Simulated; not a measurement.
Runs of the program on YSb. It takes space group Fm-3m (No. 225, cubic). The conventional cell has a = 6.190 Å, b = 6.190 Å, c = 6.190 Å, α = 90.00°, β = 90.00°, γ = 90.00°. Sb (site symmetry m-3m) is surrounded by 6 Y at 3.10 Å. Around Y (site symmetry m-3m) lie 6 Sb at 3.10 Å.

```tsv
task	level	spin	cell	k mesh	cutoff (eV)	smearing	points for each segment of the path	gap on the mesh (eV)	pressure (GPa)	relaxed volume (Å³/atom)
single point	PBE	off	as given	8 × 8 × 8	420	gaussian 0.016 eV	-	none	0.4	-
band structure	r2SCAN	SOC, no magnetisation	as given	6 × 6 × 6	500	fermi-dirac 0.05 eV	14	none	0.6	-
band structure	r2SCAN	off	as given	8 × 8 × 8	500	fermi-dirac 0.05 eV	14	none	0.6	-
single point	PBE	off	as given	8 × 8 × 8	420	gaussian 0.02 eV	-	none	0.4	-
single point	PBE	off	as given	8 × 8 × 8	420	gaussian 0.014 eV	-	none	0.4	-
relaxation of cell and atoms	BLYP	off	relaxed	8 × 8 × 8	420	fermi-dirac 0.05 eV	-	none	0.0	31.39
single point	PBE	off	as given	8 × 8 × 8	420	gaussian 0.024 eV	-	none	0.4	-
single point	PBE	off	as given	8 × 8 × 8	420	gaussian 0.015 eV	-	none	0.4	-
relaxation of cell and atoms	revPBE	off	relaxed	8 × 8 × 8	420	fermi-dirac 0.05 eV	-	none	0.0	(a)
single point	PBE	off	as given	8 × 8 × 8	420	gaussian 0.013 eV	-	none	0.4	-
single point	PBE	off	as given	8 × 8 × 8	420	gaussian 0.022 eV	-	none	0.4	-
band structure	BLYP	off	as given	8 × 8 × 8	420	fermi-dirac 0.05 eV	14	none	3.5	-
```

Alike in all rows: potentials or basis built-in PAW.

Question: Estimate the missing entries.

Answer: (a) 30.50.

Caveats: the PAW data sets come from PBE, with cores solved anew for the run's functional, which leaves a small shift of forces and pressure (some runs); spin-orbit coupling is left out, which moves the levels of the heavy elements (some runs); the plane-wave basis is chosen anew once the cell has moved, so the energies of steps on either side of that aren't comparable (some runs).

A k mesh can miss the band edges, and rows without SOC leave out spin-orbit coupling on Sb, Y.

A gap of «none» marks a metal or a gap under the smearing width.

Wall times with 2 atoms in the input: PBE single point (7 runs), 0.73 to 1.1 s each; BLYP band structure, 2 s; revPBE cell relaxation, 3.3 s; BLYP cell relaxation, 4.8 s; r2SCAN band structure, 6.8 s; r2SCAN band structure with spin-orbit coupling, 50 s. They ran on 2 threads of Arm Neoverse V2. Launch command: `dft run input.yaml --threads 2 --pin off --max-ram 5632MiB --backend cpu --events-out ev --progress --plain --runs-dir out`. This isn't a like-for-like benchmark. The hosts were shared, so the times are rough. The program was a development build.
